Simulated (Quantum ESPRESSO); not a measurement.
**TePt in Quantum ESPRESSO: convergence with SCF threshold**

Input of the first run (SCF threshold 0.001 Ry); the others differ in this setting and in those tied to it:

Contents of pw.in:

```
&CONTROL
  calculation = 'scf'
  prefix = 'pwscf'
  outdir = './tmp'
  pseudo_dir = './pseudo'
  tprnfor = .true.
  tstress = .true.
  disk_io = 'nowf'
/
&SYSTEM
  ibrav = 0
  nat = 4
  ntyp = 2
  ecutwfc = 70
  nbnd = 45
  occupations = 'smearing'
  smearing = 'fd'
  degauss = 0.00999582
/
&ELECTRONS
  conv_thr = 0.001
  electron_maxstep = 120
  mixing_beta = 0.5
/
ATOMIC_SPECIES
Pt   195.0840 78_Pt_18_2.2_2.4_pbe_n_v1.0.upf
Te   127.6000 52_Te_16_2.3_2.3_pbe_n_v1.0.upf
CELL_PARAMETERS angstrom
   1.9815661262    1.1440577364    6.6610334788
  -1.9815661262    1.1440577364    6.6610334788
   0.0000000000   -2.2881154728    6.6610334788
ATOMIC_POSITIONS crystal
Pt     0.1296666667    0.1296666667    0.1296666667
Pt     0.8703333333    0.8703333333    0.8703333333
Te     0.4020000000    0.4020000000    0.4020000000
Te     0.5980000000    0.5980000000    0.5980000000
K_POINTS automatic
4 4 4 0 0 0
```

Potentials or basis: SPMS 1.0 PBE.

Run with:

```bash
$ OMP_NUM_THREADS=1 pw.x -in pw.in > pw.out
```

Hardware: 1 thread of Arm Neoverse V2, with other jobs on the host.

```csv
SCF threshold,"energy less the tightest run, at zero smearing (meV/atom)",pressure (GPa),largest force (eV/Å),SCF cycles,CPU time (s),peak memory (GiB)
0.001 Ry,0.02,6.05,0.870,5,82,0.19
0.0001 Ry,0.02,6.05,0.870,5,78,0.19
1e-05 Ry,0.00,5.56,0.700,6,87,0.19
1e-06 Ry,0.00,5.52,0.647,7,98,0.19
1e-07 Ry,0.00,5.54,0.651,8,110,0.19
1e-08 Ry,0.00,5.55,0.654,9,120,0.19
1e-10 Ry,0.00,5.55,0.654,10,140,0.18
1e-12 Ry,0.00,5.55,0.653,13,170,0.19
```

Against the tightest run, the energy stays within 1 meV/atom from 0.001 Ry on; the pressure stays within 0.1 GPa from 1e-05 Ry on; the largest force stays within 0.005 eV/Å from 1e-07 Ry on. The tightest run that finished is the yardstick and may itself not be fully converged.

Caveat, for the tightest run too: the k mesh is coarse (spacing up to 0.46 Å⁻¹), so the values aren't converged. Spin-orbit coupling is left out, which matters for the levels of Pt, Te.

Quantum ESPRESSO was version 7.5.
